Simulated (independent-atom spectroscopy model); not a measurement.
# X-ray fluorescence of NaErO₂

Material: NaErO₂, density 6.727 g/cm³ (from a cell in the Crystallography Open Database). Calculated with the Sherman equation for a thick sample under monochromatic light: primary fluorescence only, ideal detector. Only a fixed set of main lines is modelled (Kα, Kβ; from Sc Lℓ, Lη, Lα, Lβ1-4,6,15, Lγ1-3; from Gd Mα and Mβ, which are rough), and Siegbahn partners within 80 eV are merged at their weighted mean. Lines under 1 keV or 0.3 % are left out.

Conditions: 17.479 keV photons, incidence 60°, take-off 40° from the surface.

```tsv
energy (keV)	assignment	relative intensity	depth (μm)
1.405	Er Mα1,2	1.3	0.54
6.151	Er Lℓ	3.4	3.9
6.944	Er Lα1,2	100.0	5.0
7.058	Er Lη	1.7	5.1
7.745	Er Lβ4	14.8	6.1
7.811	Er Lβ1	78.4	6.2
7.909	Er Lβ6	1.3	6.4
7.939	Er Lβ3	21.1	6.4
8.189	Er Lβ2,15	23.2	6.8
9.088	Er Lγ1	9.1	4.1
9.412	Er Lγ2,3	4.7	3.4
```

The depth is the 1/e sampling depth of each line in this geometry.

No peak is listed for Na, O: its lines are not excited, lie outside the range or fall under the cut.
